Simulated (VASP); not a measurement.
Runs of VASP 6.6.1 on LaP. Symmetry: Fm-3m, No. 225, cubic system. Conventional cell: a = 6.025 Å, b = 6.025 Å, c = 6.025 Å, α = 90.00°, β = 90.00°, γ = 90.00°. Around La (site symmetry m-3m) lie 6 P at 3.01 Å. Around P (site symmetry m-3m) lie 6 La at 3.01 Å. 

| level | gap on the mesh (eV) | pressure (GPa) | relaxed volume (Å³/atom) |
| --- | --- | --- | --- |
| revPBE+D4 | none | 0.0 | (a) |
| PBEsol+rVV10 | none | 0.0 | 26.58 |
| revPBE+D3 | none | 0.0 | 27.05 |
| RPBE+D3(BJ) | none | 0.0 | (b) |
| PBEsol+D4 | none | 0.0 | 26.27 |

Alike in all rows: task relaxation of cell and atoms; potentials or basis VASP PAW PBE potentials, release 64 (La, P); no spin polarisation; cell relaxed; k mesh 8 × 8 × 8; cutoff (eV) 600; smearing fermi-dirac 0.05 eV.

Question: Estimate the missing entries.

Answer: (a) 26.90; (b) 21.69.

Caveats: the PAW data sets were made with another functional, which shifts forces and pressure a little; pairwise dispersion overbinds metals, which lowers pressure and volume; the volume moved by over 15 % at a fixed basis, so the end points are rough (some runs); the volume moved by -21 % from the deposited cell, more than functionals usually miss (some runs).

A k mesh can miss the band edges, and the runs leave out spin-orbit coupling on La.

A gap of «none» marks a metal or a gap under the smearing width.

Timing: 5 timed runs behind this (inputs of 2 atoms) needed 45 s to 4.6 min of wall time each (median 3.2 min), on one MPI rank of Intel Xeon 6975P-C (Granite Rapids). Of these: revPBE+D4 cell relaxation, 45 s; revPBE+D3 cell relaxation, 89 s; PBEsol+D4 cell relaxation, 3.2 min; RPBE+D3(BJ) cell relaxation, 4.6 min. Launch command: `mpirun -np 1 vasp_std > vasp.out`. This isn't a like-for-like benchmark. The hosts were shared with other jobs.
